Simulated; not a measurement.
Runs of the program on TiAu. Symmetry: Pmma, No. 51, orthorhombic system. Conventional cell: a = 4.615 Å, b = 2.955 Å, c = 4.948 Å, α = 90.00°, β = 90.00°, γ = 90.00°. Au (site symmetry mm2) has 8 Ti at 2.83 to 2.90 Å and 4 Au at 2.89 to 2.96 Å as nearest neighbours. Ti (site symmetry mm2) is surrounded by 8 Au at 2.83 to 2.90 Å and 4 Ti at 2.91 to 2.96 Å. The cell is a database's computed one.

| task | level | spin | cell | k mesh | cutoff (eV) | points for each segment of the path | gap on the mesh (eV) | pressure (GPa) | relaxed volume (Å³/atom) | largest force (eV/Å) |
| --- | --- | --- | --- | --- | --- | --- | --- | --- | --- | --- |
| band structure | r2SCAN | off | as given | 6 × 9 × 6 | 500 | 14 | none | -2.5 | - | (a) |
| relaxation of cell and atoms | revPBE | off | relaxed | 6 × 9 × 6 | 420 | - | none | 0.0 | 17.28 | - |
| band structure | r2SCAN | SOC, no magnetisation | as given | 5 × 7 × 5 | 500 | 14 | none | -3.3 | - | 0.40 |
| band structure | BLYP | off | as given | 6 × 9 × 6 | 420 | 14 | none | 7.7 | - | 0.34 |
| band structure | revPBE | off | as given | 6 × 9 × 6 | 420 | 14 | none | (b) | - | 0.27 |
| relaxation of cell and atoms | BLYP | off | relaxed | 6 × 9 × 6 | 420 | - | - | 0.0 | (c) | - |

Alike in all rows: potentials or basis built-in PAW; smearing fermi-dirac 0.05 eV.

Q: Estimate the missing entries.

A: (a) 0.36; (b) 3.2; (c) 17.85.

Caveats: the PAW data sets come from PBE, with cores solved anew for the run's functional, which leaves a small shift of forces and pressure; spin-orbit coupling is left out, which moves the levels of the heavy elements (some runs); the plane-wave basis is chosen anew once the cell has moved, so the energies of steps on either side of that aren't comparable (some runs).

A k mesh can miss the band edges, and rows without SOC leave out spin-orbit coupling on Au.

A gap of «none» marks a metal or a gap under the smearing width.

Runs at the PBE level aren't shown here.

Wall-clock times with 4 atoms in the input: BLYP band structure, 3.7 s; revPBE band structure, 4.5 s; r2SCAN band structure, 6.8 s; revPBE cell relaxation, 9.4 s; BLYP cell relaxation, 10 s; r2SCAN band structure with spin-orbit coupling, 61 s. They ran on 2 threads of AMD EPYC 9R45 (Zen 5). Launch command: `dft run input.yaml --threads 2 --pin off --max-ram 5632MiB --backend cpu --events-out ev --progress --plain --runs-dir out`. Each time covers all that its run computed. The hosts were shared, and the program was a development build.
